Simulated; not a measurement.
# Gradients around a point defect in CaF2 with sulfur replacing F

Defect: sulfur replacing F, cell charge -1, 24 atoms; a supercell of CaF2 (fluorite type, Fm-3m) built from a Materials Project structure (computed, not necessarily an observed phase), with the ions relaxed around the defect (PBE).

Space group F-43m (No. 216); a = 11.0321 Å.

| site | Wyckoff | site symmetry | x | y | z |
| --- | --- | --- | --- | --- | --- |
| Ca1 | 16e | .3m | 0.3736 | 0.1264 | 0.3736 |
| Ca4 | 16e | .3m | 0.8805 | 0.8805 | 0.6195 |
| S | 4d | -43m | 0.7500 | 0.7500 | 0.7500 |
| F10 | 24f | 2.mm | 0.0000 | 0.7480 | 0.0000 |
| F16 | 4c | -43m | 0.2500 | 0.2500 | 0.2500 |
| F17 | 4a | -43m | 0.5000 | 0.0000 | 0.5000 |
| F18 | 24g | 2.mm | 0.7500 | 0.0160 | 0.7500 |
| F24 | 4b | -43m | 0.0000 | 0.5000 | 0.0000 |

One atom of each set is listed; the run and its k-mesh use a cell of 24 atoms with edges of 7.80, 7.80, 7.80 Å.

Method: Kohn–Sham DFT, PBE, plane waves and PAW, scalar-relativistic, 420 eV cutoff, Γ-centred 3×3×3 k-points, Fermi–Dirac smearing 0.01 eV, cell charge -1.

C_Q = eQV_zz/h, which is 24.18 MHz for Q = 1 b and V_zz = 10²¹ V/m²; η = (V_xx − V_yy)/V_zz.

Moments used: Q(33S) = -69.40 mb; Q(43Ca) = -40.80 mb. A dash for C_Q marks nuclei without such a moment.

(1) List the sites by distance from the defect with their parameters.

Answers

(1) The run is not spin-polarised.

| site | atoms alike | distance (Å) | to the next image (Å) | V_zz (10²¹ V/m²) | η | C_Q (MHz) |
| --- | --- | --- | --- | --- | --- | --- |
| S | 1 | 0.00 | 7.80 | 0.00 | – | 0 |
| Ca4 | 4 | 2.49 | 5.94 | -3.79 | 0.00 | 3.74 |
| F18 | 6 | 2.93 | 6.09 | -1.87 | 0.13 | – |
| F10 | 6 | 3.90 | 3.90 | 0.47 | 0.44 | – |
| Ca1 | 4 | 4.58 | 4.58 | 0.22 | 0.00 | -0.221 |
| F17 | 1 | 4.78 | 4.78 | 0.00 | – | – |
| F16 | 1 | 5.52 | 5.52 | 0.00 | – | – |

The nearest sites are listed, then the nearest (where missing) and the farthest of each element: 7 of 8 sites.

In the pure host every site is cubic and has no gradient, so all of these come from the defect and its images.

The impurity has 4 Ca at 2.49 Å.

The defect repeats with the cell of 24 atoms, so it feels its images. F10, Ca1, F17 and F16 lie about as near to a second image as to the first, so V_zz and η there (zeros too) aren't those beside a lone defect. The relaxation keeps the site symmetry -43m of the start, so the impurity can't leave its site; a start off the site could end lower. A uniform background compensates the cell's charge.

The relaxation (5 steps) took 85 s of wall time (85 s of CPU time) and 0.67 GiB at its peak, on 1 thread of Arm Neoverse V1 (aarch64; 8 cores open to the job, memory cap 2.5 GiB, no GPU), a shared host with a load of 0.7 a core.
